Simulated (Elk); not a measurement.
Bands of KF

```
CELL_PARAMETERS angstrom
0.00000 2.65441 2.65441
2.65441 0.00000 2.65441
2.65441 2.65441 0.00000
ATOMIC_POSITIONS crystal
K 0.00000 0.00000 0.00000
F 0.50000 0.50000 0.50000
```

Atoms are numbered in the order listed.

Structure from Materials Project entry mp-463 (possibly hypothetical), not relaxed further.

These are results of Elk 11.2.3 with local patches, DFT, PBE, all-electron APW+lo, Dirac cores, scalar-relativistic bands with second-variational spin-orbit coupling, not measurements.

Numerical set-up: a Γ-centred 8×8×8 k mesh, Fermi–Dirac smearing of 0.0272 eV, R·Kmax = 8 on the mean sphere radius, lmax = 10, no spin polarisation; local orbitals for empty d or f shells were added to the species files; no run of a second program bears this one out, and levels, gaps and moments can depend on Elk's basis and start; second-variational spin–orbit splittings of p shells run somewhat low.

Points in fractions of the reciprocal vectors of this cell: Γ (0, 0, 0), X (0.5, 0, 0.5), U (0.625, 0.25, 0.625), K (0.375, 0.375, 0.75), L (0.5, 0.5, 0.5), W (0.5, 0.25, 0.75). The path joins them by straight lines in the order Γ–X–U–K–Γ–L–W–X; legs that retrace an earlier one aren't tabulated. Energies are in eV from the top of the valence band.

(1) Is there a gap, and where are the band edges?

(2) List the levels between -14 and 8 eV at the symmetry points.

(3) What is the character of the state at the top of the valence band on the path?

(4) What is the character of the state at the bottom of the conduction band on the path?

## Answers

(1) 6.27 eV, direct at Γ.

(2) 
Γ: -9.50 (×2), -9.23 (×4), -0.06 (×2), 0.00 (×4), 6.27 (×2)
X: -9.95 (×2), -9.59 (×2), -9.46 (×2), -0.22 (×2), -0.09 (×2), -0.05 (×2)
U: -9.86 (×2), -9.56 (×2), -9.42 (×2), -0.37 (×2), -0.23 (×2), -0.20 (×2)
K: -9.86 (×2), -9.56 (×2), -9.42 (×2), -0.37 (×2), -0.23 (×2), -0.20 (×2)
L: -9.67 (×2), -9.38 (×2), -9.26 (×2), -0.84 (×2), -0.40 (×2), -0.37 (×2)
W: -9.85 (×2), -9.65 (×2), -9.37 (×2), -0.44 (×2), -0.19 (×2), -0.17 (×2)

(3) F p 89 % inside the spheres, with 10 % between them (or in higher l).

(4) K s 15 %, F s 8 % inside the spheres, with 77 % between them (or in higher l).

The Elk run behind this (2 atoms in its input) needed 56 s of wall time on one thread of Arm Neoverse V1. Command: `OMP_NUM_THREADS=1 elk`. The host was shared, so the time is rough.
